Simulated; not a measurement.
LuAs, 2 atoms in the cell. The structure is cubic, space group Fm-3m (No. 225). Conventional cell: a = 5.676 Å, b = 5.676 Å, c = 5.676 Å, α = 90.00°, β = 90.00°, γ = 90.00°. Lu (site symmetry m-3m) is surrounded by 6 As at 2.84 Å. Around As (site symmetry m-3m) lie 6 Lu at 2.84 Å. The cell is a database's computed one.

```yaml
Program: an electronic-structure code
Task: single point
Functional: PBE
Potentials_or_basis: all-electron LAPW, scalar-relativistic
Cutoff: 244 eV (chosen from the basis error)
Basis_error_allowed: 0.001 eV/atom
k_mesh: 8 × 8 × 8
Occupations: gaussian, width 0.016 eV
Spin: no spin polarisation
```

Potentials or basis: all-electron LAPW, scalar-relativistic.

The run is started by

```sh
$ dft run input.yaml --threads 1 --pin off --max-ram 3072MiB --backend cpu --events-out ev --progress --plain --runs-dir out
```

Hardware: 1 thread of AMD EPYC 9R45 96-Core Processor (Zen 5), with other jobs on the host.

Question: Estimate the wall time of this run.

Answer: Run time: 4.9 s on 1 thread of AMD EPYC 9R45 96-Core Processor (Zen 5), on a shared host, peak memory 0.37 GiB. Counts: scf iterations 8, plane waves 411, k points 29, bands 35.
